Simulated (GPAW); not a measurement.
BiO:

```
Bi O
1.0
     1.99990    1.15464    3.12233
    -1.99990    1.15464    3.12233
     0.00000   -2.30928    3.12233
Bi O
1 1
Direct
  0.00727 0.00727 0.00727
  0.26773 0.26773 0.26773
```

The cell comes from a database or a generator and needn't be the stable form of this composition.

- Program: GPAW 26.7.0
- Task: relaxation of cell and atoms
- Functional: PBEsol
- Dispersion: D4
- Potentials or basis: PAW data sets generated in the run's folder for this functional
- Cutoff: 800 eV
- Basis: pw
- k mesh: 6 × 6 × 6
- Occupations: fermi-dirac, width 0.05 eV
- Spin: no spin polarisation

At the start: pressure -4.4 GPa; volume 21.63 Å³/atom.

Task: Where does the relaxation end?

Result: Over 6 steps the energy falls by 16.1 meV/atom and the volume is 20.51 Å³/atom (-5.2 %); space group R3m (No. 160, to 0.05 Å).

Step by step:
| step | energy change (eV) | largest force (eV/Å) | pressure (GPa) | volume (Å³) |
| --- | --- | --- | --- | --- |
| 1 | 0.0000 | 0.0667 | -4.36 | 43.26 |
| 2 | -0.0131 | 0.0595 | -3.43 | 42.72 |
| 3 | -0.0319 | 0.0247 | 0.29 | 40.87 |
| 4 | -0.0321 | 0.0254 | 0.00 | 41.00 |
| 5 | -0.0321 | 0.0232 | -0.01 | 41.01 |
| 6 | -0.0322 | 0.0030 | -0.03 | 41.02 |

Final structure:
```
CELL_PARAMETERS angstrom
1.96632 1.13526 3.06254
-1.96632 1.13526 3.06254
0.00000 -2.27051 3.06254
ATOMIC_POSITIONS crystal
Bi 0.00821 0.00821 0.00821
O 0.26679 0.26679 0.26679
```

Caveat: the real-space grid changes only in steps as the cell moves; an odd number of electrons without spin polarisation forces a metal; a magnetic or distorted state may lie lower; pairwise dispersion overbinds metals, which lowers pressure and volume.

Cost: the PBEsol+D4 cell relaxation behind this (2 atoms in its input) took 1.8 min of wall time on one thread of Arm Neoverse V2. The host was shared, so the time is rough.
